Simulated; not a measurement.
Crystal: SiO2.

```xyz
9
Lattice="4.9150 0.0000 0.0000 -2.4575 4.2565 0.0000 0.0000 0.0000 5.4313" Properties=species:S:1:pos:R:3 pbc="T T T"
Si    2.3047    0.0000    1.8104
Si   -1.1523    1.9959    3.6209
Si    1.3051    2.2606    0.0000
O     2.7648    2.4969    4.7892
O     3.2374    0.6137    2.9788
O     1.3702    1.1459    1.1683
O    -1.0873    3.1105    2.4525
O     0.7800    3.6428    0.6421
O     0.3073    1.7596    4.2630
```

The cell comes from a database or a generator and needn't be the stable form of this composition.

Below is the output of the program for this cell. Logs are shortened: lines on timing, memory, paths and dates and some standing lists are left out, and cuts for length are marked.

```text
Warning: RAYON_NUM_THREADS=4 ignored (pool sized by the plan → 4); use --threads N
Engine: dft, aarch64-unknown-linux-gnu
Pseudopotentials: kind: paw
Pseudopotential: Si, paw, valence charge 4, recommended cutoff 420 eV (normal), Si.paw
Pseudopotential: O, paw, valence charge 6, recommended cutoff 420 eV (normal), O.paw
Functional definition: PBE
  parameter kappa = 0.804
  parameter beta = 0.06672455060314922
  exchange = pbe_x(kappa = kappa, mu = beta*pi^2/3)
  correlation = pbe_c(beta = beta)
Crystal: 9 atoms, lattice volume = 113.625 Å³
Basis set: ecut = 800 eV, 5833 PW (Γ), exchange–correlation on 96×96×108 points (8 copies of the dense FFT grid, shifted against one another)
Bands: 33, of which v1, the nominal top of the filled ones, is band 24 counted from 1 (23 counted from 0)
Symmetry: 6 space group operations
Space group: P3121 (ITA 152), of the structure as read, at distance tolerance 4.8e-5 Å
k-points: 27 of 180 (time reversal used)
Non-local potential: Si, projectors of the file, l = 0: 2, l = 1: 2, l = 2: 2
Non-local potential: O, projectors of the file, l = 0: 2, l = 1: 2, l = 2: 1
PAW form: soft (Blöchl's): semilocal exchange-correlation on the pseudo side does not see the compensation charge
PAW one-centre angular grid: Si, 110 points (default); XC on 64 Gauss nodes
PAW one-centre angular grid: O, 110 points (default); XC on 64 Gauss nodes
Initial density: superposition of atomic densities (neutral atoms: chi_scale 0, normalization atom), corrected by the library's trained network
Initial wavefunctions: pseudopotential atomic-orbital guess
Functional: x = pbe(κ = 0.804, μ = 0.2195149727645171), c = pbe(β = 0.06672455060314922)
SCF iter   1: F=—  HF=-5322.188354 eV  |F-HF|=—  |Δ(HF+E_count)|=         —  Δρ=1.41e-3  dr2=9.17e-4  ethr=1.77e-3  ⟨swp⟩=6.9  Hψ=4932  notcnv=0  defer=19
preconditioner: auto → Resta (q_TF=auto, 2.363 Å⁻¹)  ε∞=3.0  [insulator: Δε(μ)=5.944 eV  Ē_g=16.960 eV  σ=0.050 eV  W_gap=1.00  n_scr=22 (ndim 8)  ℏωp=24.1 eV  f_vac=0.112  D(μ)=0.00/eV (n_scr^D=0)  ε∞_Penn≈3.0]
SCF iter   2: F=—  HF=-5322.189999 eV  |F-HF|=—  |Δ(HF+E_count)|=   1.65e-3  Δρ=7.01e-4  dr2=1.43e-4  ethr=1.91e-6  ⟨swp⟩=2.6  Hψ=1854  notcnv=0  defer=41
SCF iter   3: F=—  HF=-5322.190306 eV  |F-HF|=—  |Δ(HF+E_count)|=   3.07e-4  Δρ=2.14e-4  dr2=2.95e-5  ethr=2.99e-7  ⟨swp⟩=2.0  Hψ=1305  notcnv=0  defer=21
automatic band count: iteration 3 solves 32 bands in place of 33: the levels show a gap, and the empty bands left out lie too high to hold charge; the band table lists the bands solved (type scf.n_extra_bands for more)
SCF iter   4: F=—  HF=-5322.190353 eV  |F-HF|=—  |Δ(HF+E_count)|=   4.68e-5  Δρ=4.37e-5  dr2=1.47e-6  ethr=6.15e-8  ⟨swp⟩=2.0  Hψ=1309  notcnv=0  defer=21
SCF iter   5: F=—  HF=-5322.190355 eV  |F-HF|=—  |Δ(HF+E_count)|=   2.46e-6  Δρ=1.55e-5  dr2=2.75e-7  ethr=3.07e-9  ⟨swp⟩=2.7  Hψ=1521  notcnv=0  defer=21
SCF iter   6: F=-5322.190356 eV  HF=-5322.190356 eV  |F-HF|=1.61e-8  |Δ(HF+E_count)|=   6.68e-7  Δρ=2.79e-6  dr2=6.39e-9  ethr=2.08e-10  ⟨swp⟩=10.2  Hψ=4005  notcnv=0
SCF 1 converged in 6 iterations: F = -5322.190356 eV  dr2 = 6.39e-9
  greatest PAW one-centre occupation: 0.863 electrons in one spin orbital (limit 2), on the O atom at site 8 (counted from 0), in its partial waves of l = 0
SCF converged after 6 iterations
Free energy (F): -5322.190356 eV
Harris-Foulkes:  -5322.190356 eV  (|F-HF|=1.61e-8)
Internal energy: -5322.190356 eV  (E = F + TS)
E sigma→0 (E₀):  -5322.190356 eV
Fermi energy:    5.559746 eV
--- Per-component energies (eV) ---
  E_band       = -206.154756
  E_kinetic    = 1208.866261
  E_local      = -2953.222844  (includes V_loc(G=0)·N_el)
  E_nonlocal   = 361.637657
  E_hartree    = 1059.344542
  E_xc         = -613.206409
  E_vxc        = -711.825719  (∫ρ·V_xc dr)
  E_paw        = -2494.229077  (= ΣΔE_a)
  E_vpaw       = -230.301177  (= ΣTr[D̂ρ^β])
  E_aug_tail   = 0.001049  (compensation charges beyond the density's cutoff)
  E_ewald      = -1891.381536
  E_smearing   = -0.000000  (= −TS)
  E_closure    = 0.000000  (closes the sum)
  Σ components = -5322.190356   (vs F -5322.190356, Δ=0.00e0)
--- Forces (eV/Å), atoms counted from 1 ---
  atom   1  Si     0.02150338     0.00000000     0.00000000
  atom   2  Si    -0.01075169     0.01862247    -0.00000000
  atom   3  Si    -0.01075169    -0.01862247    -0.00000000
  atom   4  O      0.10192746     0.22622348     0.13831894
  atom   5  O      0.14495155    -0.20138351     0.13831894
  atom   6  O     -0.24687901    -0.02483997     0.13831894
  atom   7  O     -0.24687901     0.02483997    -0.13831894
  atom   8  O      0.14495155     0.20138351    -0.13831894
  atom   9  O      0.10192746    -0.22622348    -0.13831894
  max |Σ_I F_I| component: 8.33e-17 eV/Å
--- Stress (GPa, compression-positive) ---
        5.579235       0.000000       0.000000
        0.000000       5.579235      -0.000000
        0.000000      -0.000000       5.373551
  P = ⅓ Tr σ = 5.5107 GPa (55.107 kbar)
--- Band table (eV; the first three rows and the last of 27) ---
  k-point 0: bands = ["-16.8822", "-15.3687", "-15.3687", "-14.7158", "-14.6890", "-14.6890", "-5.6985", "-5.6985", "-2.8919", "-2.8479", "-2.6798", "-2.6798", "-0.4161", "-0.4161", "-0.1645", "0.0661", "1.0381", "1.0381", "1.0635", "1.5010", "1.5010", "1.8100", "2.1993", "2.1993", "8.4486", "11.7845", "11.7845", "12.2507", "12.2507", "13.4527", "14.1459", "14.7006"]
  k-point 1: bands = ["-16.8046", "-15.8095", "-14.9927", "-14.7151", "-14.7007", "-14.6762", "-6.3602", "-4.8817", "-3.0468", "-2.9187", "-2.8870", "-2.3795", "-0.5012", "-0.2278", "-0.1145", "0.1990", "0.8527", "0.9623", "1.0265", "1.1385", "1.4834", "1.9095", "2.2389", "2.3814", "8.8419", "11.6101", "11.8170", "11.8638", "12.5816", "13.4226", "13.6962", "14.7480"]
  k-point 2: bands = ["-16.5802", "-16.2341", "-14.7717", "-14.7130", "-14.7086", "-14.6676", "-6.7329", "-4.0713", "-3.4290", "-3.0364", "-3.0093", "-2.1431", "-0.3479", "-0.1307", "-0.0784", "0.4172", "0.6121", "0.6857", "0.8178", "0.9959", "1.3350", "2.1527", "2.3751", "2.3901", "9.8182", "10.9643", "11.5894", "11.8798", "12.5902", "13.0659", "13.9149", "14.2916"]
  k-point 26: bands = ["-16.2928", "-15.7796", "-15.5638", "-14.8043", "-14.7642", "-14.7348", "-5.3883", "-4.9039", "-4.0041", "-2.7007", "-2.4595", "-2.4364", "-0.7401", "-0.3003", "-0.2757", "0.5386", "0.5681", "0.6056", "1.4358", "1.4367", "1.6089", "1.8334", "1.8781", "2.0712", "11.3910", "12.0704", "12.2389", "12.5405", "12.6778", "12.7466", "13.4851", "13.5977"]
```

Task: What input gives this log?

Result: Single point with PBE, no spin polarisation. The files as run (others can give the same):

input.yaml
```yaml
crystal:
  lattice:
    - [4.9149661767, 0.0, 0.0]
    - [-2.4574830884, 4.2564855678, 0.0]
    - [0.0, 0.0, 5.43130114]
  atoms:
    - { symbol: Si, position: [0.46891141, 0.0, 0.3333333333] }
    - { symbol: Si, position: [0.0, 0.46891141, 0.6666666667] }
    - { symbol: Si, position: [0.53108859, 0.53108859, 0.0] }
    - { symbol: O, position: [0.85582882, 0.58660571, 0.8817756867] }
    - { symbol: O, position: [0.73077689, 0.14417118, 0.5484423533] }
    - { symbol: O, position: [0.41339429, 0.26922311, 0.21510902] }
    - { symbol: O, position: [0.14417118, 0.73077689, 0.4515576467] }
    - { symbol: O, position: [0.58660571, 0.85582882, 0.1182243133] }
    - { symbol: O, position: [0.26922311, 0.41339429, 0.78489098] }
hamiltonian:
  xc: pbe
  pseudopotentials: { kind: paw }
kpoints:
  mp_grid: { grid: [6, 6, 5] }
scf:
  occupations: { method: fermi_dirac, width: 0.05 }
basis:
  ecutwfc: "800 eV"
output:
  forces: true
  stress: true
  eigenvalues: true
```

Potentials or basis: built-in PAW.
The run is started by
```sh
$ dft run input.yaml --threads 4 --pin off --max-ram 11264MiB --backend cpu --events-out ev --progress --plain --runs-dir out
```

Caveat: odd divisions of the mesh miss points on the zone boundary, where band edges often lie, so the gap on the mesh can be too wide.

Cost: the PBE single point behind this (9 atoms in its input) needed 5.4 s on 4 threads of Arm Neoverse V1, with a peak memory of 0.62 GiB. The host was shared with other jobs. The program was a development build.
